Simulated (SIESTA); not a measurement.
The system is SiO2.

```
Si O
1.0
     4.91497    0.00000    0.00000
    -2.45748    4.25649    0.00000
     0.00000    0.00000    5.43130
Si O
3 6
Direct
  0.46891 0.00000 0.33333
  0.00000 0.46891 0.66667
  0.53109 0.53109 0.00000
  0.85583 0.58661 0.88178
  0.73078 0.14417 0.54844
  0.41339 0.26922 0.21511
  0.14417 0.73078 0.45156
  0.58661 0.85583 0.11822
  0.26922 0.41339 0.78489
```

The cell comes from a database or a generator and needn't be the stable form of this composition.

Program: SIESTA 5.4.2. Alike in all runs: task band structure; no spin polarisation; cell as given; k mesh 6 × 6 × 5; smearing fermi-dirac 0.05 eV; grid cutoff 800 Ry; energy shift 0.003 Ry.

Q: Order these runs on this cell by their pressure, lowest first.
A. level PBE; potentials or basis PseudoDojo 0.4 standard (PBE files), DZP (energy shift 0.003 Ry)
B. level LDA; potentials or basis PseudoDojo 0.4 standard (LDA files), DZP (energy shift 0.003 Ry)
C. level PBEsol; potentials or basis PseudoDojo 0.4 standard (PBEsol files), DZP (energy shift 0.003 Ry)

A: B (-0.9 GPa), C (4.5 GPa), A (7.7 GPa).

Caveats: the basis of atomic orbitals isn't converged, which shifts pressures, moduli and gaps.

Wall-clock times with 9 atoms in the input: LDA band structure, 1.9 min; PBE band structure, 2 min; PBEsol band structure, 2 min. They ran on one thread of Arm Neoverse V1. Launch command of the longest: `siesta SiO2.fdf > SiO2.out 2>&1`. Each time covers all that its run computed. The hosts were shared with other jobs.
